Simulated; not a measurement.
MgNi3C

```yaml
crystal:
  lattice:
    - [3.80890, 0.00000, 0.00000]
    - [0.00000, 3.80890, 0.00000]
    - [0.00000, 0.00000, 3.80890]
  atoms:
    - { symbol: Mg, position: [0.00000, 0.00000, 0.00000] }
    - { symbol: Ni, position: [0.00000, 0.50000, 0.50000] }
    - { symbol: Ni, position: [0.50000, 0.00000, 0.50000] }
    - { symbol: Ni, position: [0.50000, 0.50000, 0.00000] }
    - { symbol: C, position: [0.50000, 0.50000, 0.50000] }
```

Atom numbers follow the list: Mg1, Ni2, Ni3, Ni4, C5.

The cell is COD entry 1100063, as deposited and not checked against the literature; nothing was relaxed.

The calculation used DFT, PBE, all-electron LAPW, scalar-relativistic.

Settings: a Γ-centred 7×7×7 k mesh, Fermi–Dirac smearing of 0.05 eV, basis error target 1 meV/atom, spin-polarised from start moments Ni2 1.5, Ni3 1.5, Ni4 1.5 μB (the moments died away, and the run ended non-magnetic).

```
Band gap        : none: bands cross the Fermi level, a metal
Volume per atom : 11.05 Å³
```

Question: Predict this quantity. Löwdin charges (with 0.94 e of the cell spilling out of the atomic basis, so their sizes and signs hang on that basis).

Answer: Mg1 1.05, Ni2 0.36, C5 -1.18 e.

Question: Density of states at the Fermi level (0.2 eV bin): what does the calculation give?

Answer: 4.26 states/eV per cell.

Question: Give the computed value. Pressure at this cell.

Answer: 1.26 GPa.

Timing: the run behind this (5 atoms in its input) took 69 s on 2 threads (processor not recorded). The program was a development build.
